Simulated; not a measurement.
Several inputs for Na2MoO4

Cell: a Materials Project structure (computed, not necessarily an observed phase).

```cif
data_Na2MoO4
_symmetry_space_group_name_H-M 'Fd-3m:1'
_symmetry_Int_Tables_number 227
_cell_length_a 9.0313
_cell_length_b 9.0313
_cell_length_c 9.0313
_cell_angle_alpha 90.000
_cell_angle_beta 90.000
_cell_angle_gamma 90.000
loop_
_atom_site_label
_atom_site_type_symbol
_atom_site_symmetry_multiplicity
_atom_site_Wyckoff_symbol
_atom_site_fract_x
_atom_site_fract_y
_atom_site_fract_z
Na Na 16 d 0.1250 0.1250 0.6250
Mo Mo 8 a 0.5000 0.5000 0.0000
O O 32 e 0.8633 0.8633 0.3633
```

One atom of each set is listed; the run and its k-mesh use a cell of 14 atoms with edges of 6.39, 6.39, 6.39 Å.

Reference run. Level of theory: DFT, PBE, plane waves and PAW, scalar-relativistic, 420 eV cutoff, Γ-centred 4×4×4 k-points, Fermi–Dirac smearing 0.02 eV.

It gives V_zz (10²¹ V/m²) O 2.31 (η 0.00), Na 1.00 (η 0.00), among others. Each of these runs changes the input as listed (caps on SCF iterations aside):

A. hamiltonian.hubbard: not typed → {sites: [{species: Mo, l: d, u_eff: 40.0}]}
B. scf.mixing.algorithm: not typed → msr1; scf.mixing.beta: not typed → 0.1

Problem. How does each run end, and how far do the gradients move?

Solution. 

| run | O V_zz (η) | Na V_zz (η) | largest change of a gradient tensor, all atoms | note |
| --- | --- | --- | --- | --- |
| A | 14.65 (0.00) | 1.25 (0.00) | 12.34 | converged |
| B | 2.31 (0.00) | 1.00 (0.00) | 0.00 | converged |

Run A moves them most, on O (V_zz from 2.31 to 14.65). Run A holds an enormous U, so its numbers aren't properties of the crystal.

On the reference run: At this cell the principal stresses reach 5 GPa in size with PBE, which can matter for small gradients. The largest force is 0.3 eV/Å, so the atoms aren't at the calculated equilibrium and relaxing them would move these values. Without spin–orbit coupling (the program notes it for Mo) the gradients can shift by some per cent, and by up to a factor of two, as the program warns.

Run times: 3 timed runs behind this (inputs of 14 atoms) took 9.4 to 19 s of wall time each, on one thread of Arm Neoverse V1. Launch command: `dft run input.yaml --threads 1 --pin off --max-ram 2560MiB --backend cpu --events-out ev --progress --plain --runs-dir out`. The hosts were shared, so the times are rough. The program was a development build.
